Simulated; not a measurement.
# CuO (Tenorite): the effect of exact exchange

The system is CuO (Tenorite).

```
Cu O
1.0
     2.34185   -1.71130    0.00000
     2.34185    1.71130    0.00000
    -0.85003    0.00000    5.05787
Cu O
2 2
Direct
  0.50000 0.00000 0.50000
  0.00000 0.50000 0.00000
  0.41840 0.58160 0.75000
  0.58160 0.41840 0.25000
```

Alike in all runs:

```yaml
Program: an electronic-structure code
Task: single point
Functional: HSE06 form with a typed share of exact exchange
Potentials_or_basis: built-in PAW
Cutoff: "420 eV (not typed: the program's choice for these potentials)"
k_mesh: 5 × 5 × 3
Occupations: fermi-dirac, width 0.05 eV
Spin: no spin polarisation
```

Question: One run gave: pressure 0.0 GPa. Which exact exchange did it use?
A. 0.25
B. 0.5
C. 0.2
D. 0.15
E. 0.05

Answer: A.

| exact exchange | pressure (GPa) |
| --- | --- |
| 0.05 | 4.5 |
| 0.1 | 3.3 |
| 0.15 | 2.2 |
| 0.2 | 1.1 |
| 0.25 | 0.0 |
| 0.3 | -1.1 |
| 0.4 | -3.2 |
| 0.5 | -5.2 |

Caveats: all runs use coarse meshes; the run has no spin polarisation; the PAW data sets come from PBE, with cores solved anew for the run's functional, which leaves a small shift of forces and pressure; the thresholds are loose for stress.

Run times: 8 timed runs behind this (inputs of 4 atoms) needed 23 to 57 s of wall time each (median 33 s), on 2 threads of Intel Xeon at 2.7 GHz. Launch command: `dft run input.yaml --threads 2 --pin off --max-ram 5632MiB --backend cpu --events-out ev --progress --plain --runs-dir out`. The hosts were shared with other jobs. The program was a development build.
